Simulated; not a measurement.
A plane-wave DFT run (scalar-relativistic PAW potentials unless the input names others): input and command.

```yaml
crystal:
  lattice:
    - [3.6176409125, 0.0, 0.0]
    - [-1.8088204563, 3.132968932, 0.0]
    - [0.0, 0.0, 5.052096504]
  atoms:
    - { symbol: C, position: [0.0, 0.0, 0.39928] }
    - { symbol: Au, position: [0.0, 0.0, 0.019144] }
    - { symbol: "N", position: [0.0, 0.0, 0.627577] }
basis:
  ecutwfc: 420
kpoints:
  mp_grid: { grid: [9, 9, 6] }
hamiltonian:
  xc: pbesol
scf:
  occupations: { method: gaussian, width: 0.02 }
  max_iter: "yes please"
output:
  forces: true
  eigenvalues: true
  stress: true
```

```bash
dft run input.yaml --threads 1 --pin off --max-ram 1331MiB --backend cpu --events-out ev --progress --plain --runs-dir out
```

Q: Will this input run?

A: The program refuses it, because of a value of the wrong type (scf.max_iter: not typed → "yes please"). Without that key it is accepted.

Abridged log:
```
Error: YAML parse error: error: line 18 column 13: invalid u64
  --> <input>:18:13
   |
16 | scf:
17 |   occupations: { method: gaussian, width: 0.02 }
18 |   max_iter: "yes please"
   |             ^ invalid u64
19 | output:
20 |   forces: true
   |
```